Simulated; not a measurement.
Input for the program (plane-wave DFT, PAW):

```yaml
crystal:
  lattice:
    - [5.0212431388, 0.0, 0.0]
    - [0.0, 3.1301807404, 0.0]
    - [0.0, 0.0, 5.0923390839]
  atoms:
    - { symbol: Li, position: [0.75, 0.0, 0.2740077119] }
    - { symbol: Li, position: [0.25, 0.0, 0.7259922881] }
    - { symbol: Mg, position: [0.25, 0.5, 0.2406380033] }
    - { symbol: Mg, position: [0.75, 0.5, 0.7593619967] }
basis:
  ecutwfc: 420
kpoints:
  mp_grid: { grid: [8, 12, 8] }
hamiltonian:
  xc: pbesol
scf:
  occupations: { method: gaussian, width: 0.1 }
output:
  forces: true
  stress: true
  eigenvalues: true
```

Command:
```bash
dft run input.yaml --threads 1 --pin off --max-ram 1331MiB --backend cpu --events-out ev --progress --plain --runs-dir out
```

Computed with an electronic-structure code, DFT PBEsol, scalar-relativistic, plane waves, PAW.

From the run's log, abridged:

```
Pseudopotentials: kind: paw
Pseudopotential: Li, paw, valence charge 3, recommended cutoff 420 eV (normal)
Pseudopotential: Mg, paw, valence charge 10, recommended cutoff 420 eV (normal)
Functional definition: PBEsol
Crystal: 4 atoms, lattice volume = 80.038 Å³
Basis set: ecut = 420 eV, 1559 PW (Γ), exchange–correlation on 72×48×72 points (8 copies of the dense FFT grid, shifted against one another)
Bands: 17, of which v1, the nominal top of the filled ones, is band 13 counted from 1 (12 counted from 0)
Symmetry: 8 space group operations
Space group: Pmma (ITA 51), of the structure as read, at distance tolerance 4.3e-5 Å
k-points: 175 of 768
Initial density: superposition of atomic densities (neutral atoms: chi_scale 0, normalization atom), corrected by the library's trained network
Initial wavefunctions: pseudopotential atomic-orbital guess
Functional: x = pbesol(κ = 0.804, μ = 0.12345679), c = pbesol(β = 0.046)
SCF iter   1: F=—  HF=-4230.284046 eV  |F-HF|=—  |Δ(HF+E_count)|=         —  Δρ=1.77e-3  dr2=1.48e-3  ethr=1.77e-3  ⟨swp⟩=4.7  Hψ=13990  notcnv=0
SCF iter   2: F=—  HF=-4230.281489 eV  |F-HF|=—  |Δ(HF+E_count)|=   2.56e-3  Δρ=8.71e-4  dr2=5.20e-4  ethr=5.68e-6  ⟨swp⟩=2.6  Hψ=6477  notcnv=0
SCF iter   3: F=—  HF=-4230.281042 eV  |F-HF|=—  |Δ(HF+E_count)|=   4.46e-4  Δρ=2.20e-4  dr2=6.88e-5  ethr=2.00e-6  ⟨swp⟩=2.1  Hψ=5091  notcnv=0
SCF iter   4: F=—  HF=-4230.281009 eV  |F-HF|=—  |Δ(HF+E_count)|=   3.29e-5  Δρ=1.45e-4  dr2=4.83e-6  ethr=2.65e-7  ⟨swp⟩=2.0  Hψ=5229  notcnv=0
SCF iter   5: F=—  HF=-4230.281001 eV  |F-HF|=—  |Δ(HF+E_count)|=   8.46e-6  Δρ=4.84e-5  dr2=6.86e-7  ethr=1.86e-8  ⟨swp⟩=2.0  Hψ=4696  notcnv=0
SCF iter   6: F=—  HF=-4230.281000 eV  |F-HF|=—  |Δ(HF+E_count)|=   7.08e-7  Δρ=1.66e-5  dr2=1.22e-7  ethr=2.64e-9  ⟨swp⟩=2.0  Hψ=4696  notcnv=0
SCF iter   7: F=-4230.281000 eV  HF=-4230.281000 eV  |F-HF|=6.45e-9  |Δ(HF+E_count)|=   1.01e-7  Δρ=2.88e-6  dr2=5.25e-9  ethr=3.85e-10  ⟨swp⟩=4.6  Hψ=9396  notcnv=0
SCF 1 converged in 7 iterations: F = -4230.281000 eV  dr2 = 5.25e-9
SCF converged after 7 iterations
Free energy (F): -4230.281000 eV
Harris-Foulkes:  -4230.281000 eV  (|F-HF|=6.45e-9)
Internal energy: -4230.274540 eV  (E = F + TS)
E sigma→0 (E₀):  -4230.277770 eV
Entropy (-TS):   -0.006460 eV (-1.615 meV/atom)
Fermi energy:    3.735000 eV
--- Per-component energies (eV) ---
  E_band       = -909.012517
  E_kinetic    = 192.887409
  E_local      = -3690.693661  (includes V_loc(G=0)·N_el)
  E_nonlocal   = 126.654927
  E_hartree    = 1319.318972
  E_xc         = -76.489343
  E_vxc        = -99.157874  (∫ρ·V_xc dr)
  E_paw        = -601.884105  (= ΣΔE_a)
  E_vpaw       = -77.337011  (= ΣTr[D̂ρ^β])
  E_aug_tail   = 0.000024  (compensation charges beyond the density's cutoff)
  E_ewald      = -1500.186488
  E_core_change = 0.117725  (= ΣΔE_core)
  E_smearing   = -0.006460  (= −TS)
--- Forces (eV/Å), atoms counted from 1 ---
  atom   1  Li     0.00000000     0.00000000    -0.13009458
  atom   2  Li     0.00000000     0.00000000     0.13009458
  atom   3  Mg     0.00000000     0.00000000    -0.14313855
  atom   4  Mg     0.00000000     0.00000000     0.14313855
--- Stress (GPa, compression-positive) ---
       -0.484899       0.000000       0.000000
        0.000000       2.406988       0.000000
        0.000000       0.000000      -1.293953
  P = ⅓ Tr σ = 0.2094 GPa (2.094 kbar)
--- Band table (eV; the first three rows and the last of 175) ---
  k-point 0: bands = ["-71.7489", "-71.7485", "-41.7798", "-41.7772", "-38.6940", "-38.6923", "-38.6899", "-38.6881", "-38.6780", "-38.6774", "-1.8492", "2.7265", "2.8179", "3.2474", "5.4991", "7.7910", "7.9445"]
  k-point 1: bands = ["-71.7489", "-71.7485", "-41.7798", "-41.7773", "-38.6938", "-38.6921", "-38.6900", "-38.6883", "-38.6780", "-38.6774", "-1.7709", "1.8969", "2.9030", "4.0082", "5.7763", "6.9448", "7.5991"]
  k-point 2: bands = ["-71.7488", "-71.7486", "-41.7796", "-41.7775", "-38.6934", "-38.6917", "-38.6904", "-38.6887", "-38.6779", "-38.6775", "-1.5363", "0.9375", "3.1580", "4.6736", "5.8785", "6.5289", "7.1446"]
  k-point 174: bands = ["-71.7474", "-71.7474", "-41.7733", "-41.7733", "-38.6987", "-38.6987", "-38.6917", "-38.6917", "-38.6867", "-38.6867", "3.3279", "3.3279", "3.5261", "3.5261", "4.5210", "4.5210", "6.1186"]
```

The run converged.

The PBEsol single point behind this (4 atoms in its input) needed 5.1 s on one thread (processor not recorded). The program was a development build.
